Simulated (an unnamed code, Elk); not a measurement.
Nb: Kohn–Sham core eigenvalues

```
Nb
1.0
    -1.66395    1.66395    1.66395
     1.66395   -1.66395    1.66395
     1.66395    1.66395   -1.66395
Nb
1
Direct
  0.00000 0.00000 0.00000
```

The conventional cell has a = 3.328 Å, b = 3.328 Å, c = 3.328 Å, α = 90.00°, β = 90.00°, γ = 90.00°. Nb (atom 1) is surrounded by 8 Nb at 2.88 Å.

The cell is COD entry 4111969, as deposited and not checked against the literature; nothing was relaxed. It differs from other determinations.

Method: Elk 11.2.3 with local patches, DFT, PBE, all-electron APW+lo, Dirac cores, scalar-relativistic bands.

Numerical set-up: a Γ-centred 14×14×14 k mesh, Fermi–Dirac smearing of 0.0544 eV, R·Kmax = 8 on the mean sphere radius, lmax = 10, no spin polarisation; the unnamed code's LAPW agrees with Elk's plain run of this crystal in finding no gap (where the two part, Elk's levels and gaps are left out).

Levels are Kohn–Sham eigenvalues in eV below the Fermi level. Cores are solved by the Dirac equation on point nuclei, without Breit or QED terms; the bands are scalar-relativistic. These are initial-state values: measured binding energies are usually larger (except deep s levels of the heaviest atoms), while splittings and shifts carry over better.

Task: List the core levels of Nb.

Result: 1s 18795.9, 2s 2625.2, 2p1/2 2408.8, 2p3/2 2313.0, 3s 434.66, 3p1/2 353.19, 3p3/2 337.67, 3d3/2 193.87, 3d5/2 190.98.

Task: What are the spin–orbit splittings of the core shells of Nb?

Result: 2p 95.8 eV, 3p 15.5 eV, 3d 2.9 eV.

Shifts from these values (positive: deeper below the Fermi level) under changes of the run:

```json
{"change": "volume scaled by 0.95", "Nb 1s (eV)": "-0.18", "Nb 3d5/2 (eV)": "-0.17"}
{"change": "functional AM05", "Nb 1s (eV)": "-24.90", "Nb 3d5/2 (eV)": "+0.06"}
{"change": "functional LDA", "Nb 1s (eV)": "-26.91", "Nb 3d5/2 (eV)": "+0.09"}
{"change": "volume scaled by 1.05", "Nb 1s (eV)": "+0.17", "Nb 3d5/2 (eV)": "+0.16"}
```

Wall time of the runs: unnamed code, 8.2 s. They ran on one thread of Arm Neoverse N1 or Intel Xeon Platinum 8488C (Sapphire Rapids), where recorded. The times give a sense of scale. Some hosts were shared, so the times are rough. The unnamed code was a development build.
